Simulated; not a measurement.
A plane-wave DFT run (scalar-relativistic PAW potentials unless the input names others): input and command.

```yaml
crystal:
  lattice:
    - [5.750341603, 0.0, 0.0]
    - [0.0, 5.750341603, 0.0]
    - [0.0, 0.0, 6.9260587392]
  atoms:
    - { symbol: K, position: [0.4907433995, 0.5020595572, 0.7318442037] }
    - { symbol: K, position: [0.0020595572, -0.0092566005, 0.2681557963] }
    - { symbol: K, position: [0.4907433995, 0.5020595572, 0.2681557963] }
    - { symbol: K, position: [0.0020595572, -0.0092566005, 0.7318442037] }
    - { symbol: H, position: [0.0217823314, 0.5217823314, 0.0] }
    - { symbol: H, position: [0.5016398087, 0.0016398087, 0.5] }
    - { symbol: H, position: [-0.005635451, 0.494364549, 0.5] }
    - { symbol: H, position: [0.5023741579, 0.0023741579, 0.0] }
    - { symbol: F, position: [0.6417538825, 0.1417538825, 0.5] }
    - { symbol: F, position: [0.361559995, 0.1467163384, 0.0] }
    - { symbol: F, position: [0.8542236845, 0.6363099379, 0.5] }
    - { symbol: F, position: [0.3582570136, 0.8582570136, 0.5] }
    - { symbol: F, position: [1.1368049197, 0.6368049197, 0.0] }
    - { symbol: F, position: [0.1363099379, 0.3542236845, 0.5] }
    - { symbol: F, position: [0.6467163384, 0.861559995, 0.0] }
total_charge: 1
basis:
  ecutwfc: 420
kpoints:
  mp_grid: { grid: [4, 4, 4] }
hamiltonian:
  xc: pbe
  hubbard: { sites: [{ species: K, l: p, u_eff: 20.0 }] }
scf:
  occupations: { method: gaussian, width: 0.05 }
  max_iter: 80
output:
  forces: true
  eigenvalues: true
  stress: true
```

```bash
dft run input.yaml --threads 4 --pin off --max-ram 9216MiB --backend cpu --events-out ev --progress --plain --runs-dir out
```

Abridged log:
```
K: projections on atomic orbitals take those of the free atom [Ne] 3s2 3p6 4s1, of charge +0.00 (hamiltonian.pseudopotentials.projection_atoms); the dataset's partial waves leave at most 2.3e-7 of an orbital's norm unspanned inside its sphere
K: the file doesn't list 4p, so it is added from the neutral free atom; the dataset's partial waves leave at most 9.3e-5 of an orbital's norm unspanned inside its sphere
H: projections on atomic orbitals take those of the free atom 1s1, of charge +0.00 (hamiltonian.pseudopotentials.projection_atoms); the dataset's partial waves leave at most 1.2e-11 of an orbital's norm unspanned inside its sphere
F: projections on atomic orbitals take those of the free atom [He] 2s2 2p5, of charge +0.00 (hamiltonian.pseudopotentials.projection_atoms); the dataset's partial waves leave at most 1.6e-8 of an orbital's norm unspanned inside its sphere
Pseudopotentials: kind: paw
Pseudopotential: K, paw, valence charge 9, recommended cutoff 420 eV (normal)
Pseudopotential: H, paw, valence charge 1, recommended cutoff 420 eV (normal)
Pseudopotential: F, paw, valence charge 7, recommended cutoff 420 eV (normal)
Functional definition: PBE
Crystal: 15 atoms, lattice volume = 229.020 Å³
Basis set: ecut = 420 eV, 4491 PW (Γ), exchange–correlation on 80×80×96 points (8 copies of the dense FFT grid, shifted against one another)
Bands: 59, of which v1, the nominal top of the filled ones, is band 44 counted from 1 (43 counted from 0)
Symmetry: 4 space group operations
Space group: Amm2 (ITA 38), of the structure as read, at distance tolerance 6.1e-5 Å
k-points: 21 of 64 (time reversal used)
Initial density: superposition of atomic densities (chi_scale 0.1, normalization cell, long waves of neutral atoms scaled as one to the charged cell's electrons under a Hubbard term (reshape's long-wave potential 0.07 eV rms, cloud 2.60 Å wide))
Initial wavefunctions: pseudopotential atomic-orbital guess
Functional: x = pbe(κ = 0.804, μ = 0.21951497), c = pbe(β = 0.06672455)
SCF iter   1: F=—  HF=-11887.586000 eV  |F-HF|=—  |Δ(HF+E_count)|=         —  Δρ=8.15e-2  dr2=2.07e1  ethr=3.10e-3  ⟨swp⟩=11.0  Hψ=6967  notcnv=0  defer=11
SCF iter   2: F=—  HF=-11880.143312 eV  |F-HF|=—  |Δ(HF+E_count)|=    7.44e0  Δρ=3.46e-2  dr2=5.02e0  ethr=3.10e-3  ⟨swp⟩=4.0  Hψ=2669  notcnv=0  defer=192
SCF iter   3: F=—  HF=-11878.067390 eV  |F-HF|=—  |Δ(HF+E_count)|=    2.08e0  Δρ=1.82e-2  dr2=7.93e-1  ethr=3.10e-3  ⟨swp⟩=4.2  Hψ=2660  notcnv=0  defer=194
SCF iter   4: F=—  HF=-11877.862839 eV  |F-HF|=—  |Δ(HF+E_count)|=   2.05e-1  Δρ=6.35e-3  dr2=1.14e-1  ethr=9.01e-4  ⟨swp⟩=5.1  Hψ=2579  notcnv=0  defer=193
SCF iter   5: F=—  HF=-11877.861152 eV  |F-HF|=—  |Δ(HF+E_count)|=   1.69e-3  Δρ=9.43e-4  dr2=3.22e-3  ethr=1.29e-4  ⟨swp⟩=4.4  Hψ=1888  notcnv=0  defer=193
SCF iter   6: F=—  HF=-11877.863504 eV  |F-HF|=—  |Δ(HF+E_count)|=   2.35e-3  Δρ=5.89e-4  dr2=5.08e-4  ethr=3.65e-6  ⟨swp⟩=2.0  Hψ=2414  notcnv=0  defer=195
SCF iter   7: F=—  HF=-11877.863428 eV  |F-HF|=—  |Δ(HF+E_count)|=   7.61e-5  Δρ=2.91e-4  dr2=1.23e-4  ethr=5.78e-7  ⟨swp⟩=3.0  Hψ=2007  notcnv=0  defer=195
SCF iter   8: F=—  HF=-11877.863403 eV  |F-HF|=—  |Δ(HF+E_count)|=   2.47e-5  Δρ=6.38e-5  dr2=8.61e-6  ethr=1.40e-7  ⟨swp⟩=2.0  Hψ=1884  notcnv=0  defer=195
SCF iter   9: F=—  HF=-11877.863372 eV  |F-HF|=—  |Δ(HF+E_count)|=   3.11e-5  Δρ=4.39e-5  dr2=2.62e-6  ethr=9.79e-9  ⟨swp⟩=2.2  Hψ=1903  notcnv=0  defer=195
SCF iter  10: F=—  HF=-11877.863372 eV  |F-HF|=—  |Δ(HF+E_count)|=   6.00e-7  Δρ=8.81e-6  dr2=1.42e-7  ethr=2.98e-9  ⟨swp⟩=3.0  Hψ=1888  notcnv=0  defer=195
SCF iter  11: F=-11877.863372 eV  HF=-11877.863372 eV  |F-HF|=6.95e-10  |Δ(HF+E_count)|=   2.96e-8  Δρ=1.93e-6  dr2=9.36e-9  ethr=1.14e-10  ⟨swp⟩=15.6  Hψ=7712  notcnv=0
SCF 1 converged in 11 iterations: F = -11877.863372 eV  dr2 = 9.36e-9
SCF converged after 11 iterations
Free energy (F): -11877.863372 eV
Harris-Foulkes:  -11877.863372 eV  (|F-HF|=6.95e-10)
Internal energy: -11877.863372 eV  (E = F + TS)
E sigma→0 (E₀):  -11877.863372 eV
Fermi energy:    2.776426 eV
--- Forces (eV/Å), atoms counted from 1 ---
  atom   1  K      0.00039020    -0.02491444    -0.05468100
  atom   2  K     -0.02491444     0.00039020     0.05468100
  atom   3  K      0.00039020    -0.02491444     0.05468100
  atom   4  K     -0.02491444     0.00039020    -0.05468100
  atom   5  H      0.29981670     0.29981670     0.00000000
  atom   6  H      0.02067482     0.02067482     0.00000000
  atom   7  H      0.00873544     0.00873544     0.00000000
  atom   8  H      0.01501837     0.01501837     0.00000000
  atom   9  F     -0.11758134    -0.11758134     0.00000000
  atom  10  F      0.11518078    -0.10644595     0.00000000
  atom  11  F      0.11486590    -0.10982180     0.00000000
  atom  12  F      0.06742001     0.06742001     0.00000000
  atom  13  F     -0.25882242    -0.25882242     0.00000000
  atom  14  F     -0.10982180     0.11486590     0.00000000
  atom  15  F     -0.10644595     0.11518078     0.00000000
--- Stress (GPa, compression-positive) ---
        5.482838      -0.474457       0.000000
       -0.474457       5.482838       0.000000
        0.000000       0.000000       8.371048
  P = ⅓ Tr σ = 6.4456 GPa (64.456 kbar)
Occupation matrices written to <dir>
```

Question: What is wrong with this input?

Answer: The fault is an enormous or negative U (hamiltonian.hubbard: not typed → {"sites": [{"species": "K", "l": "p", "u_eff": 20.0}]}, the first being the value of the sound run). Setting it back cures it. The run converged all the same, with an energy at zero smearing 741 meV/atom above the reference's (the Hamiltonian itself differs), pressure 6.45 GPa (with the neutralising background of the charged cell), largest force 0.424 eV/Å, gap on the mesh 5.12 eV, so convergence alone doesn't show that an input is right. A reference run on usual settings, whose relaxation ended at this geometry, converged, and the end of its own relaxation has pressure 2.68 GPa (with the neutralising background of the charged cell), largest force 0.013 eV/Å, gap on the mesh 5.21 eV (its cell was held, or driven to that pressure on purpose).

The run took 7 s on 4 threads of Intel(R) Xeon(R) Platinum 8375C CPU @ 2.90GHz (Ice Lake), with other jobs on the host, peak memory 0.84 GiB.